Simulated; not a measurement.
# Deforming LaSe

```xyz
2
Lattice="0.0000 3.0514 3.0514 3.0514 0.0000 3.0514 3.0514 3.0514 0.0000" Properties=species:S:1:pos:R:3 pbc="T T T"
La    0.0000    0.0000    0.0000
Se    3.0514    3.0514    3.0514
```

Atoms are numbered in the order listed.

The conventional cell has a = 6.103 Å, b = 6.103 Å, c = 6.103 Å, α = 90.00°, β = 90.00°, γ = 90.00°. La (atom 1) has 6 Se at 3.05 Å as nearest neighbours. Se (atom 2) is surrounded by 6 La at 3.05 Å.

Structure from Materials Project entry mp-1161 (possibly hypothetical), not relaxed further.

Spin–orbit coupling is left out, though it moves levels of the heavy atoms by tenths of an eV or more.

Computed with DFT, r2SCAN, all-electron LAPW, scalar-relativistic.

Settings: a Γ-centred 12×12×12 k mesh, Fermi–Dirac smearing of 0.08 eV, basis error target 0.5 meV/atom, no spin polarisation.

The unchanged cell is at 0.19 GPa.

In a metal, stresses and small energies carry noise from the k mesh.

x, y and z are the Cartesian axes of the cell as listed; fractional coordinates follow a strain, and an engineering shear is twice the off-diagonal strain component.

Q: One change gave: energy change +2 meV/atom; stress change (xx, yy, zz, yz, xz, xy) 0.00, 0.00, 0.00, 0.38, 0.38, 0.38 GPa, compression positive. Which change was it?
A. equal xy, yz and zx engineering shear strains of -2 %
B. z strained by +4 % at fixed volume
C. atom 1 (La) moved by (0.1155, 0.1155, 0.1155) Å

A: A. For z strained by +4 % at fixed volume: energy change +30 meV/atom; stress change (xx, yy, zz, yz, xz, xy) 3.45, 3.45, -4.98, 0.00, 0.00, 0.00 GPa, compression positive. For atom 1 (La) moved by (0.1155, 0.1155, 0.1155) Å: energy change +60 meV/atom; stress change (xx, yy, zz, yz, xz, xy) 1.01, 1.01, 1.01, -0.28, -0.28, -0.28 GPa, compression positive; change of the force on La1 (-0.687, -0.687, -0.687) eV/Å.

Q: What force constant does this one finite step give for La1 along its displacement (all its periodic images move with it)?

A: k = −ΔF·u/|u|² = 5.95 eV/Å², so the force pulls the atom back.

Run times: 4 timed runs behind this (inputs of 2 atoms) took 28 to 92 s of wall time each, on one thread (processor not recorded). Launch command of the longest: `dft run input.yaml --threads 1 --pin off --max-ram 2048MiB --backend cpu --events-out ev --progress --plain --runs-dir out`. The program was a development build.
